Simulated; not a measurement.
SnSb (Stistaite): single point with PBE

The system is SnSb (Stistaite).

```xyz
2
Lattice="2.1534 1.2433 3.5737 -2.1534 1.2433 3.5737 0.0000 -2.4865 3.5737" Properties=species:S:1:pos:R:3 pbc="T T T"
Sb    0.0000    0.0000    5.3606
Sn    0.0000    0.0000    0.0000
```

* Program: an electronic-structure code
* Task: single point
* Functional: PBE
* Potentials or basis: all-electron LAPW, scalar-relativistic
* Cutoff: 187 eV (chosen from the basis error)
* Basis error allowed: 0.002 eV/atom
* k mesh: 5 × 5 × 5
* Occupations: fermi-dirac, width 0.03 eV
* Spin: no spin polarisation

```json
{
  "Pressure": "1.5 GPa",
  "Band gap on the k mesh": "none (metal or under the smearing width)"
}
```

Stress tensor (GPa, compression positive):
```
1.78 0.00 0.00
0.00 1.78 0.00
0.00 0.00 1.08
```

Levels at points of the mesh, in eV from the Fermi level:
| k point | band 19 | band 20 | band 21 | band 22 | band 23 | band 24 | band 25 | band 26 | band 27 |
| --- | --- | --- | --- | --- | --- | --- | --- | --- | --- |
| (0.00, 0.00, 0.00) | -11.80 | -2.44 | -0.97 | -0.78 | -0.78 | 4.51 | 4.51 | 4.57 | 5.24 |

Wall time 5.2 s on 1 thread of Arm Neoverse V1, on a shared host, peak memory 0.26 GiB.

Caveat: the k mesh is thin for a metal, which can move the energy by tens of meV per atom. The run has no spin-orbit coupling, so splittings on Sb are missing.
